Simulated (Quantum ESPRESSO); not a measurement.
# TiSi (Amm2) in Quantum ESPRESSO: equation of state

Aim: energy against volume of TiSi in PBE, for its equilibrium volume and stiffness.

All numbers are computed with Quantum ESPRESSO 7.5; they aren't measurements. Logs are shortened: lines on timing, memory, paths and dates and some standing lists are left out, and cuts for length are marked.

## (1) The structure

Symmetry: Amm2, No. 38, orthorhombic system. The conventional cell has a = 3.799 Å, b = 3.613 Å, c = 4.279 Å, α = 90.00°, β = 90.00°, γ = 90.00°. Ti (site symmetry mm2) has 8 Si at 2.62 to 2.90 Å and 4 Ti at 2.80 Å as nearest neighbours. Si (site symmetry mm2) is surrounded by 8 Ti at 2.62 to 2.90 Å and 4 Si at 2.80 Å.

The cell comes from a database or a generator and needn't be the stable form of this composition.

## (2) Single point, PBE, 13.80 Å³/atom

Input file pw.in:

```
&CONTROL
  calculation = 'scf'
  prefix = 'pwscf'
  outdir = './tmp'
  pseudo_dir = './pseudo'
  tprnfor = .true.
  tstress = .true.
  disk_io = 'nowf'
/
&SYSTEM
  ibrav = 0
  nat = 2
  ntyp = 2
  ecutwfc = 55
  ecutrho = 440
  nbnd = 14
  occupations = 'smearing'
  smearing = 'fd'
  degauss = 0.00367493
/
&ELECTRONS
  conv_thr = 4d-10
  electron_maxstep = 120
  mixing_beta = 0.5
/
ATOMIC_SPECIES
Ti    47.8670 ti_pbe_v1.4.uspp.F.UPF
Si    28.0850 Si.pbe-n-rrkjus_psl.1.0.0.UPF
CELL_PARAMETERS angstrom
   3.7213976681    0.0000000000    0.0000000000
   0.0000000000    1.7698152839    2.0958058675
   0.0000000000   -1.7698152839    2.0958058675
ATOMIC_POSITIONS crystal
Ti     0.0000000000    0.0448360000    0.0448360000
Si     0.5000000000    0.5566640000    0.5566640000
K_POINTS automatic
7 10 10 0 0 0
```

Potentials or basis: SSSP 1.3 efficiency PBE.

Run with:

```
$ OMP_NUM_THREADS=1 pw.x -in pw.in > pw.out
```

pw.out:

```text
This program is part of the open-source Quantum ESPRESSO suite
     for quantum simulation of materials; please cite
         "P. Giannozzi et al., J. Phys.:Condens. Matter 21 395502 (2009);
         "P. Giannozzi et al., J. Phys.:Condens. Matter 29 465901 (2017);
         "P. Giannozzi et al., J. Chem. Phys. 152 154105 (2020);
     in publications or presentations arising from this work. More details at

     Message from routine setup:
     using ibrav=0 with symmetry is DISCOURAGED, use correct ibrav instead

     G-vector sticks info
     --------------------
     sticks:   dense  smooth     PW     G-vecs:    dense   smooth      PW
     Sum        1281     645    199                29019    10305    1821

     Using Slab Decomposition

     bravais-lattice index     =            0
     lattice parameter (alat)  =       7.0324  a.u.
     unit-cell volume          =     186.2995 (a.u.)^3
     number of atoms/cell      =            2
     number of atomic types    =            2
     number of electrons       =        16.00
     number of Kohn-Sham states=           14
     kinetic-energy cutoff     =      55.0000  Ry
     charge density cutoff     =     440.0000  Ry
     scf convergence threshold =      4.0E-10
     mixing beta               =       0.5000
     number of iterations used =            8  plain     mixing
     Exchange-correlation= PBE
                           (   1   4   3   4   0   0   0)

     celldm(1)=   7.032422  celldm(2)=   0.000000  celldm(3)=   0.000000
     celldm(4)=   0.000000  celldm(5)=   0.000000  celldm(6)=   0.000000

     crystal axes: (cart. coord. in units of alat)
               a(1) = (   1.000000   0.000000   0.000000 )
               a(2) = (   0.000000   0.475578   0.563177 )
               a(3) = (   0.000000  -0.475578   0.563177 )

     reciprocal axes: (cart. coord. in units 2 pi/alat)
               b(1) = (  1.000000  0.000000 -0.000000 )
               b(2) = ( -0.000000  1.051352  0.887820 )
               b(3) = (  0.000000 -1.051352  0.887820 )

     PseudoPot. # 1 for Ti read from file:
     ti_pbe_v1.4.uspp.F.UPF
     Pseudo is Ultrasoft + core correction, Zval = 12.0
     Generated by new atomic code, or converted to UPF format
     Using radial grid of  851 points,  6 beta functions with:
                l(1) =   0
                l(2) =   0
                l(3) =   1
                l(4) =   1
                l(5) =   2
                l(6) =   2
     Q(r) pseudized with  6 coefficients,  rinner =    1.000   1.000   1.000
                                                       1.000   1.000

     PseudoPot. # 2 for Si read from file:
     Si.pbe-n-rrkjus_psl.1.0.0.UPF
     Pseudo is Ultrasoft + core correction, Zval =  4.0
     Generated using "atomic" code by A. Dal Corso  v.5.1
     Using radial grid of 1141 points,  6 beta functions with:
                l(1) =   0
                l(2) =   0
                l(3) =   1
                l(4) =   1
                l(5) =   2
                l(6) =   2
     Q(r) pseudized with 0 coefficients

     atomic species   valence    mass     pseudopotential
     Ti               12.00    47.86700     Ti( 1.00)
     Si                4.00    28.08500     Si( 1.00)

      4 Sym. Ops. (no inversion) found

   Cartesian axes

     site n.     atom                  positions (alat units)
         1        Ti     tau(   1) = (   0.0000000  -0.0000000   0.0505012  )
         2        Si     tau(   2) = (   0.5000000  -0.0000000   0.6270008  )

     number of k points=   124  Fermi-Dirac smearing, width (Ry)=  0.0037

     Number of k-points >= 100: set verbosity='high' to print them.

     Dense  grid:    29019 G-vectors     FFT dimensions: (  48,  36,  36)

     Smooth grid:    10305 G-vectors     FFT dimensions: (  36,  25,  25)

     Check: negative core charge=   -0.000003

     Initial potential from superposition of free atoms

     starting charge      14.9994, renormalised to      16.0000

     negative rho (up, down):  1.488E-03 0.000E+00
     Starting wfcs are   14 randomized atomic wfcs

     Self-consistent Calculation

     iteration #  1     ecut=    55.00 Ry     beta= 0.50
     Davidson diagonalization with overlap
     ethr =  1.00E-02,  avg # of iterations =  4.0

     negative rho (up, down):  1.513E-03 0.000E+00

     total energy              =    -130.63764187 Ry
     estimated scf accuracy    <       0.32093957 Ry

     iteration #  2     ecut=    55.00 Ry     beta= 0.50
     Davidson diagonalization with overlap
     ethr =  2.01E-03,  avg # of iterations =  2.3

     negative rho (up, down):  1.176E-03 0.000E+00

     total energy              =    -130.68895792 Ry
     estimated scf accuracy    <       0.27227050 Ry

     iteration #  3     ecut=    55.00 Ry     beta= 0.50
     Davidson diagonalization with overlap
     ethr =  1.70E-03,  avg # of iterations =  1.5

     negative rho (up, down):  1.015E-03 0.000E+00

     total energy              =    -130.74364058 Ry
     estimated scf accuracy    <       0.00994959 Ry

     iteration #  4     ecut=    55.00 Ry     beta= 0.50
     Davidson diagonalization with overlap
     ethr =  6.22E-05,  avg # of iterations =  3.3

     negative rho (up, down):  8.991E-04 0.000E+00

     total energy              =    -130.74558009 Ry
     estimated scf accuracy    <       0.00019741 Ry

     iteration #  5     ecut=    55.00 Ry     beta= 0.50
     Davidson diagonalization with overlap
     ethr =  1.23E-06,  avg # of iterations =  4.0

     negative rho (up, down):  8.625E-04 0.000E+00

     total energy              =    -130.74561031 Ry
     estimated scf accuracy    <       0.00001292 Ry

     iteration #  6     ecut=    55.00 Ry     beta= 0.50
     Davidson diagonalization with overlap
     ethr =  8.08E-08,  avg # of iterations =  2.0

     negative rho (up, down):  8.588E-04 0.000E+00

     total energy              =    -130.74561102 Ry
     estimated scf accuracy    <       0.00000096 Ry

     iteration #  7     ecut=    55.00 Ry     beta= 0.50
     Davidson diagonalization with overlap
     ethr =  6.02E-09,  avg # of iterations =  2.2

     negative rho (up, down):  8.590E-04 0.000E+00

     total energy              =    -130.74561123 Ry
     estimated scf accuracy    <       0.00000016 Ry

     iteration #  8     ecut=    55.00 Ry     beta= 0.50
     Davidson diagonalization with overlap
     ethr =  9.91E-10,  avg # of iterations =  2.0

     negative rho (up, down):  8.590E-04 0.000E+00

     total energy              =    -130.74561127 Ry
     estimated scf accuracy    <       0.00000003 Ry

     iteration #  9     ecut=    55.00 Ry     beta= 0.50
     Davidson diagonalization with overlap
     ethr =  1.72E-10,  avg # of iterations =  1.5

     negative rho (up, down):  8.591E-04 0.000E+00

     total energy              =    -130.74561128 Ry
     estimated scf accuracy    <          4.0E-10 Ry

     iteration # 10     ecut=    55.00 Ry     beta= 0.50
     Davidson diagonalization with overlap
     ethr =  2.51E-12,  avg # of iterations =  3.1

     negative rho (up, down):  8.591E-04 0.000E+00

     End of self-consistent calculation

     Number of k-points >= 100: set verbosity='high' to print the bands.

     the Fermi energy is    14.2122 ev

!    total energy              =    -130.74561128 Ry
     estimated scf accuracy    <          2.2E-11 Ry
     smearing contrib. (-TS)   =      -0.00062709 Ry
     internal energy E=F+TS    =    -130.74498419 Ry

     The total energy is F=E-TS. E is the sum of the following terms:
     one-electron contribution =     -43.72509997 Ry
     hartree contribution      =      29.30924270 Ry
     xc contribution           =     -24.46526993 Ry
     ewald contribution        =     -91.86385699 Ry

     convergence has been achieved in  10 iterations

     negative rho (up, down):  8.591E-04 0.000E+00

     Forces acting on atoms (cartesian axes, Ry/au):

     atom    1 type  1   force =     0.00000000   -0.00000000    0.00249199
     atom    2 type  2   force =     0.00000000    0.00000000   -0.00249199

     Total force =     0.003524     Total SCF correction =     0.000001

     Computing stress (Cartesian axis) and pressure

     negative rho (up, down):  8.591E-04 0.000E+00
          total   stress  (Ry/bohr**3)                   (kbar)     P=       94.37
   0.00078227   0.00000000   0.00000000          115.08        0.00        0.00
   0.00000000   0.00069121  -0.00000000            0.00      101.68       -0.00
   0.00000000  -0.00000000   0.00045114            0.00       -0.00       66.36

=------------------------------------------------------------------------------=
   JOB DONE.
=------------------------------------------------------------------------------=
```

Wall time 36 s (1 thread of Arm Neoverse V1, shared host); peak memory 0.16 GiB.

Results:

```
Free energy            : -1778.8847 eV
Pressure               : 9.4 GPa
Largest force          : 0.064 eV/Å
Band gap on the k mesh : none (metal or under the smearing width)
```

## (3) Single point, PBE, 14.10 Å³/atom

Changes to pw.in since step 2:

```diff
@@ -29,5 +29,5 @@
 CELL_PARAMETERS angstrom
-   3.7213976681    0.0000000000    0.0000000000
-   0.0000000000    1.7698152839    2.0958058675
-   0.0000000000   -1.7698152839    2.0958058675
+   3.7476055574    0.0000000000    0.0000000000
+   0.0000000000    1.7822791824    2.1105655500
+   0.0000000000   -1.7822791824    2.1105655500
 ATOMIC_POSITIONS crystal
```

Potentials or basis: SSSP 1.3 efficiency PBE.

Run with:

```
$ OMP_NUM_THREADS=1 pw.x -in pw.in > pw.out
```

It took 33 s on 1 thread of Arm Neoverse V1, shared host; peak memory 0.16 GiB.

It converged, with:

```
Free energy            : -1778.9128 eV
Pressure               : 5.9 GPa
Largest force          : 0.058 eV/Å
Band gap on the k mesh : none (metal or under the smearing width)
```

## (4) Single point, PBE, 14.39 Å³/atom

Changes to pw.in since step 3:

```diff
@@ -29,5 +29,5 @@
 CELL_PARAMETERS angstrom
-   3.7476055574    0.0000000000    0.0000000000
-   0.0000000000    1.7822791824    2.1105655500
-   0.0000000000   -1.7822791824    2.1105655500
+   3.7734519297    0.0000000000    0.0000000000
+   0.0000000000    1.7945711514    2.1251216345
+   0.0000000000   -1.7945711514    2.1251216345
 ATOMIC_POSITIONS crystal
```

Potentials or basis: SSSP 1.3 efficiency PBE.

Run with:

```
$ OMP_NUM_THREADS=1 pw.x -in pw.in > pw.out
```

pw.out:

```text
This program is part of the open-source Quantum ESPRESSO suite
     for quantum simulation of materials; please cite
         "P. Giannozzi et al., J. Phys.:Condens. Matter 21 395502 (2009);
         "P. Giannozzi et al., J. Phys.:Condens. Matter 29 465901 (2017);
         "P. Giannozzi et al., J. Chem. Phys. 152 154105 (2020);
     in publications or presentations arising from this work. More details at

     Message from routine setup:
     using ibrav=0 with symmetry is DISCOURAGED, use correct ibrav instead

     G-vector sticks info
     --------------------
     sticks:   dense  smooth     PW     G-vecs:    dense   smooth      PW
     Sum        1309     649    203                30283    10691    1869

     Using Slab Decomposition

     bravais-lattice index     =            0
     lattice parameter (alat)  =       7.1308  a.u.
     unit-cell volume          =     194.2271 (a.u.)^3
     number of atoms/cell      =            2
[... 86 lines left out ...]
     negative rho (up, down):  1.557E-03 0.000E+00
[... 67 lines left out ...]
     iteration #  9     ecut=    55.00 Ry     beta= 0.50
     Davidson diagonalization with overlap
     ethr =  1.79E-10,  avg # of iterations =  1.5

     negative rho (up, down):  8.595E-04 0.000E+00

     End of self-consistent calculation

     Number of k-points >= 100: set verbosity='high' to print the bands.

     the Fermi energy is    13.5584 ev

!    total energy              =    -130.74884266 Ry
     estimated scf accuracy    <          7.9E-11 Ry
     smearing contrib. (-TS)   =      -0.00062908 Ry
     internal energy E=F+TS    =    -130.74821358 Ry

     The total energy is F=E-TS. E is the sum of the following terms:
     one-electron contribution =     -45.53362362 Ry
     hartree contribution      =      29.77869095 Ry
     xc contribution           =     -24.39667347 Ry
     ewald contribution        =     -90.59660744 Ry

     convergence has been achieved in   9 iterations

     negative rho (up, down):  8.595E-04 0.000E+00

     Forces acting on atoms (cartesian axes, Ry/au):

     atom    1 type  1   force =     0.00000000    0.00000000    0.00200207
     atom    2 type  2   force =     0.00000000   -0.00000000   -0.00200207

     Total force =     0.002831     Total SCF correction =     0.000001

     Computing stress (Cartesian axis) and pressure

     negative rho (up, down):  8.595E-04 0.000E+00
          total   stress  (Ry/bohr**3)                   (kbar)     P=       27.50
   0.00026236   0.00000000   0.00000000           38.59        0.00        0.00
   0.00000000   0.00021783  -0.00000000            0.00       32.04       -0.00
   0.00000000   0.00000000   0.00008061            0.00        0.00       11.86

=------------------------------------------------------------------------------=
   JOB DONE.
=------------------------------------------------------------------------------=
```

Run time: 33 s. Hardware: 1 thread of Arm Neoverse V1, shared host; peak memory 0.17 GiB.

What came out:

| Item | Value |
| --- | --- |
| Free energy | -1778.9286 eV |
| Pressure | 2.7 GPa |
| Largest force | 0.051 eV/Å |
| Band gap on the k mesh | none (metal or under the smearing width) |

## (5) Single point, PBE, 14.68 Å³/atom

Changes to pw.in since step 4:

```diff
@@ -29,5 +29,5 @@
 CELL_PARAMETERS angstrom
-   3.7734519297    0.0000000000    0.0000000000
-   0.0000000000    1.7945711514    2.1251216345
-   0.0000000000   -1.7945711514    2.1251216345
+   3.7989490000    0.0000000000    0.0000000000
+   0.0000000000    1.8066970000    2.1394810000
+   0.0000000000   -1.8066970000    2.1394810000
 ATOMIC_POSITIONS crystal
```

Run with:

```
$ OMP_NUM_THREADS=1 pw.x -in pw.in > pw.out
```

Wall time 33 s (1 thread of Arm Neoverse V1, shared host); peak memory 0.17 GiB.

The run converged. Its results:

| Property | Result |
| --- | --- |
| Free energy | -1778.9334 eV |
| Pressure | -0.1 GPa |
| Largest force | 0.045 eV/Å |
| Band gap on the k mesh | none (metal or under the smearing width) |

## (6) Single point, PBE, 14.98 Å³/atom

Changes to pw.in since step 5:

```diff
@@ -29,5 +29,5 @@
 CELL_PARAMETERS angstrom
-   3.7989490000    0.0000000000    0.0000000000
-   0.0000000000    1.8066970000    2.1394810000
-   0.0000000000   -1.8066970000    2.1394810000
+   3.8241083359    0.0000000000    0.0000000000
+   0.0000000000    1.8186622295    2.1536501613
+   0.0000000000   -1.8186622295    2.1536501613
 ATOMIC_POSITIONS crystal
```

Potentials or basis: SSSP 1.3 efficiency PBE.

Run with:

```
$ OMP_NUM_THREADS=1 pw.x -in pw.in > pw.out
```

Wall time 33 s (1 thread of Arm Neoverse V1, shared host); peak memory 0.17 GiB.

Results (log left out):

```
Free energy            : -1778.9281 eV
Pressure               : -2.7 GPa
Largest force          : 0.038 eV/Å
Band gap on the k mesh : none (metal or under the smearing width)
```

## (7) Single point, PBE, 15.27 Å³/atom

Changes to pw.in since step 6:

```diff
@@ -29,5 +29,5 @@
 CELL_PARAMETERS angstrom
-   3.8241083359    0.0000000000    0.0000000000
-   0.0000000000    1.8186622295    2.1536501613
-   0.0000000000   -1.8186622295    2.1536501613
+   3.8489409040    0.0000000000    0.0000000000
+   0.0000000000    1.8304720554    2.1676352944
+   0.0000000000   -1.8304720554    2.1676352944
 ATOMIC_POSITIONS crystal
```

Run with:

```
$ OMP_NUM_THREADS=1 pw.x -in pw.in > pw.out
```

Wall time 34 s (1 thread of Arm Neoverse V1, shared host); peak memory 0.18 GiB.

Results (log left out):

```
Free energy            : -1778.9138 eV
Pressure               : -5.1 GPa
Largest force          : 0.032 eV/Å
Band gap on the k mesh : none (metal or under the smearing width)
```

## (8) Single point, PBE, 15.57 Å³/atom

Changes to pw.in since step 7:

```diff
@@ -29,5 +29,5 @@
 CELL_PARAMETERS angstrom
-   3.8489409040    0.0000000000    0.0000000000
-   0.0000000000    1.8304720554    2.1676352944
-   0.0000000000   -1.8304720554    2.1676352944
+   3.8734571121    0.0000000000    0.0000000000
+   0.0000000000    1.8421314274    2.1814422609
+   0.0000000000   -1.8421314274    2.1814422609
 ATOMIC_POSITIONS crystal
```

Run with:

```
$ OMP_NUM_THREADS=1 pw.x -in pw.in > pw.out
```

It took 34 s on 1 thread of Arm Neoverse V1, shared host; peak memory 0.18 GiB.

Results (log left out):

- Free energy: -1778.8913 eV
- Pressure: -7.2 GPa
- Largest force: 0.026 eV/Å
- Band gap on the k mesh: none (metal or under the smearing width)

## (9) Equation of state, PBE

Potentials or basis: SSSP 1.3 efficiency PBE.

This step only gathers the single runs of the series.

Results:

```
Equilibrium volume                        : 14.67 Å³/atom
Bulk modulus at fixed shape and positions : 137 GPa
Pressure derivative of the bulk modulus   : 4.1
```

Energy against volume, from the lowest point:
```
volume (Å³/atom)  energy (meV/atom)
          13.803              24.36
          14.097              10.30
          14.391               2.38
          14.684               0.00
          14.978               2.64
          15.272               9.81
          15.566              21.06
```

Caveat: the cell was scaled at fixed shape and fractional positions, which overstates the stiffness of a crystal with free parameters, most of all of layers and chains.
